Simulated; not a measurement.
## Relaxation of Al$_{3}$Ni$_{2}$

Level of theory: DFT PBE, scalar-relativistic, plane waves, PAW. Run with 420 eV cutoff, 12×12×8 k-mesh, Gaussian smearing of 0.10 eV, no spin polarisation.

What was changed: biaxial strain in the a-b plane, c and atoms relaxed: +3.0 %.

Command:

```bash
dft run input.yaml --threads 1 --pin off --max-ram 2560MiB --backend cpu --events-out ev --progress --plain --runs-dir out
```

Input:

```yaml
crystal:
  lattice:
    - [4.1640243622, 0.0, 0.0]
    - [-2.0820121811, 3.6061508797, 0.0]
    - [0.0, 0.0, 4.8170693311]
  atoms:
    - { symbol: Al, position: [0.0, 0.0, 0.0] }
    - { symbol: Al, position: [0.3333333333, 0.6666666667, 0.6472591198] }
    - { symbol: Al, position: [0.6666666667, 0.3333333333, 0.3527408802] }
    - { symbol: Ni, position: [0.3333333333, 0.6666666667, 0.1451498711] }
    - { symbol: Ni, position: [0.6666666667, 0.3333333333, 0.8548501289] }
basis:
  ecutwfc: 420
kpoints:
  mp_grid: { grid: [12, 12, 8] }
hamiltonian:
  xc: pbe
scf:
  occupations: { method: gaussian, width: 0.1 }
output:
  forces: true
  stress: true
  eigenvalues: true
relax:
  adjacent_minimum: "off"
  f_tol: 0.008
  max_steps: 40
  cell: { stress_tol: 0.015, fix: [a, b, gamma] }
```

F is the free energy. Steps run on the plane waves of an earlier cell, but the last one, and at times one on the way, on a freshly chosen basis, so a repeated geometry can differ a little in energy. The held parts of the cell keep their stress, so P needn't end at zero.

Steps:

```csv
step,F − F(1) (eV),largest force component (eV/Å),V (Å³/atom),P (GPa)
1,0.0000,0.034,14.467,-4.40
2,-0.0038,0.006,14.536,-5.01
3,-0.0045,0.002,14.582,-5.41
4,-0.0045,0.001,14.584,-5.42
5,-0.0047,0.000,14.584,-5.42
```

Relaxed structure:

```yaml
crystal:
  lattice:
    - [4.16402, 0.00000, 0.00000]
    - [-2.08201, 3.60615, 0.00000]
    - [0.00000, 0.00000, 4.85615]
  atoms:
    - { symbol: Al, position: [0.00000, 0.00000, 0.00000] }
    - { symbol: Al, position: [0.33333, 0.66667, 0.64702] }
    - { symbol: Al, position: [0.66667, 0.33333, 0.35298] }
    - { symbol: Ni, position: [0.33333, 0.66667, 0.14450] }
    - { symbol: Ni, position: [0.66667, 0.33333, 0.85550] }
```

The structure is trigonal, space group P-3m1 (No. 164). The conventional cell has a = 4.164 Å, b = 4.164 Å, c = 4.856 Å, α = 90.00°, β = 90.00°, γ = 120.00°. Al (site symmetry -3m) is surrounded by 6 Ni at 2.50 Å. Around Al (site symmetry 3m) lie 5 Ni at 2.42 to 2.61 Å. Around Ni (site symmetry 3m) lie 8 Al at 2.42 to 2.61 Å.

The run converged. Time: 38 s on 1 thread of Intel(R) Xeon(R) Platinum 8488C (Sapphire Rapids) (shared host), peak memory 0.56 GiB.